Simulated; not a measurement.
A plane-wave DFT run (scalar-relativistic PAW potentials unless the input names others): input and command.

```yaml
crystal:
  lattice:
    - [-1.113525, 1.113525, 2.01034067]
    - [1.113525, -1.113525, 2.01034067]
    - [1.113525, 1.113525, -2.01034067]
  atoms:
    - { symbol: Sn, position: [0.0, 0.0, 0.0] }
basis:
  ecutwfc: 420
kpoints:
  mp_grid: { grid: [20, 20, 20] }
hamiltonian:
  xc: pbe
scf:
  occupations: { method: gaussian, width: 0.15 }
  max_iter: 50
output:
  forces: true
  eigenvalues: true
  stress: true
```

```bash
dft run input.yaml --threads 1 --pin off --max-ram 2560MiB --backend cpu --events-out ev --progress --plain --runs-dir out
```

Abridged log:
```
Basis set: ecut = 420 eV, 203 PW (Γ), exchange–correlation on 36×36×36 points (8 copies of the dense FFT grid, shifted against one another)
Bands: 11, of which v1, the nominal top of the filled ones, is band 7 counted from 1 (6 counted from 0)
Symmetry: 16 space group operations
k-points: 641 of 8000
SCF iter   1: F=—  HF=-6011.825178 eV  |F-HF|=—  |Δ(HF+E_count)|=         —  Δρ=1.08e-1  dr2=4.27e-1  ethr=1.77e-3  ⟨swp⟩=7.2  Hψ=51808  notcnv=0  defer=1
SCF iter   2: F=—  HF=-6011.747247 eV  |F-HF|=—  |Δ(HF+E_count)|=   7.79e-2  Δρ=5.28e-2  dr2=9.71e-2  ethr=1.77e-3  ⟨swp⟩=2.3  Hψ=14592  notcnv=0  defer=150
SCF iter   3: F=—  HF=-6011.728769 eV  |F-HF|=—  |Δ(HF+E_count)|=   1.85e-2  Δρ=1.25e-3  dr2=1.05e-4  ethr=6.94e-4  ⟨swp⟩=2.1  Hψ=8733  notcnv=0  defer=151
SCF iter   4: F=—  HF=-6011.729251 eV  |F-HF|=—  |Δ(HF+E_count)|=   4.82e-4  Δρ=6.73e-4  dr2=2.65e-5  ethr=7.49e-7  ⟨swp⟩=4.0  Hψ=14517  notcnv=0  defer=150
SCF iter   5: F=—  HF=-6011.729239 eV  |F-HF|=—  |Δ(HF+E_count)|=   1.18e-5  Δρ=2.40e-4  dr2=3.41e-6  ethr=1.89e-7  ⟨swp⟩=2.6  Hψ=11954  notcnv=0  defer=151
SCF iter   6: F=—  HF=-6011.729237 eV  |F-HF|=—  |Δ(HF+E_count)|=   2.40e-6  Δρ=4.52e-5  dr2=1.21e-7  ethr=2.44e-8  ⟨swp⟩=2.3  Hψ=11921  notcnv=0  defer=151
SCF iter   7: F=-6011.729237 eV  HF=-6011.729237 eV  |F-HF|=9.04e-10  |Δ(HF+E_count)|=   4.04e-8  Δρ=3.72e-6  dr2=8.24e-10  ethr=7.14e-10  ⟨swp⟩=10.9  Hψ=47599  notcnv=0
SCF 1 converged in 7 iterations: F = -6011.729237 eV  dr2 = 8.24e-10
  Residual-converged pass: ⟨swp⟩=1.0  Hψ=9622  notcnv=0  max |occ|·‖R‖ = 4.7e-6 eV (tolerance 6.7e-6 eV) dr2=8.24e-10  dr2_onsite=3.70e-10  max |Δocc| = 1.5e-8
SCF converged after 7 iterations
Free energy (F): -6011.729237 eV
Harris-Foulkes:  -6011.729237 eV  (|F-HF|=9.04e-10)
Internal energy: -6011.725387 eV  (E = F + TS)
E sigma→0 (E₀):  -6011.727312 eV
Entropy (-TS):   -0.003850 eV (-3.850 meV/atom)
Fermi energy:    36.691308 eV
--- Forces (eV/Å), atoms counted from 1 ---
  atom   1  Sn     0.00000000     0.00000000     0.00000000
--- Stress (GPa, compression-positive) ---
      625.195099       0.000000       0.000000
        0.000000     625.195099       0.000000
        0.000000       0.000000     502.061248
  P = ⅓ Tr σ = 584.1505 GPa (5841.505 kbar)
```

Task: The run was meant for a cell not far from equilibrium. Find the fault.

Result: The fault is a lattice far too small (lattice vectors times 0.700). Setting it back cures it. The run converged all the same, with an energy at zero smearing 12.4 eV/atom above the reference's, pressure 584.15 GPa, largest force 0.000 eV/Å, no gap on the mesh, so convergence alone doesn't show that an input is right. A reference run of the cell with lattice vectors -1.5908 1.5908 2.8719; 1.5908 -1.5908 2.8719; 1.5908 1.5908 -2.8719 Å and the atoms in their places converged with pressure -1.15 GPa, largest force 0.000 eV/Å, no gap on the mesh.

The run took 13 s on 1 thread of Intel(R) Xeon(R) Platinum 8259CL CPU @ 2.50GHz (Skylake/Cascade Lake) (shared host), peak memory 0.42 GiB.